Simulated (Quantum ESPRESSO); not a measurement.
Crystal: ZrPbO3.

```
Pb Zr O
1.0
     4.13400    0.00000    0.00000
     0.00000    2.94500    2.94850
     0.00000   -2.94500    2.94850
Pb Zr O
1 1 3
Cartesian
  0.0000 0.0000 0.0000
  2.0670 0.0000 3.1313
  0.0000 0.0000 3.0664
  2.0670 -1.4136 1.6394
  2.0670 1.4136 1.6394
```

```yaml
Program: Quantum ESPRESSO 7.5
Task: phonons
Functional: LDA
Potentials_or_basis: GBRV 1.5 LDA
Cutoff: 612 eV
Density_cutoff: 4898 eV
k_mesh: 4 × 4 × 4, shifted
Occupations: fermi-dirac, width 0.05 eV
Spin: no spin polarisation
Form_of_the_LDA_correlation: PZ81
Mixing_beta: 0.5
Most_SCF_iterations: 120
SCF_threshold: 1e-09 Ry
```

The cell and the atoms were relaxed first, to 14.10 Å³/atom (a = 4.080 Å, b = 4.157 Å, c = 4.157 Å, α = 88.78°, β = 90.00°, γ = 90.00°), and the response was taken there.

The first run showed a gap, so the response started from a second, tighter run with fixed occupations.

Problem. Where do the zone-centre optical modes lie?

Solution. B2 at 74i cm⁻¹ (IR and Raman); B1 at 73 cm⁻¹ (IR and Raman); A1 at 143 cm⁻¹ (IR and Raman); B1 at 170 cm⁻¹ (IR and Raman); A2 at 195 cm⁻¹ (Raman); B2 at 199 cm⁻¹ (IR and Raman); B1 at 209 cm⁻¹ (IR and Raman); A1 at 256 cm⁻¹ (IR and Raman); A1 at 306 cm⁻¹ (IR and Raman); B1 at 526 cm⁻¹ (IR and Raman); B2 at 569 cm⁻¹ (IR and Raman); A1 at 578 cm⁻¹ (IR and Raman). Polar modes are given without the macroscopic field (transverse values). Imaginary frequencies mark an instability of this cell.

Optical modes at Γ, degenerate ones joined, polar ones without the macroscopic field:
```csv
cm⁻¹,components,symmetry,active in,"IR intensity, summed ((D/Å)²/amu)"
74i,1,B2,IR and Raman,16.62
73,1,B1,IR and Raman,9.46
143,1,A1,IR and Raman,0.70
170,1,B1,IR and Raman,0.32
195,1,A2,Raman,0.00
199,1,B2,IR and Raman,18.40
209,1,B1,IR and Raman,21.31
256,1,A1,IR and Raman,19.92
306,1,A1,IR and Raman,12.87
526,1,B1,IR and Raman,26.99
569,1,B2,IR and Raman,23.21
578,1,A1,IR and Raman,16.30
```

Zone-centre frequencies without and with the macroscopic field along z (cm⁻¹):
```csv
,optical modes in rising order
without,74i 73 143 170 195 199 209 256 306 526 569 578
with the field,74i 73 146 170 195 199 209 285 433 526 569 694
```

Caveat: some modes are imaginary.

Time and hardware: the LDA phonon run behind this took 7.8 min (wall time) on 4 MPI ranks of Intel Xeon 6975P-C (Granite Rapids). The host was shared with other jobs.
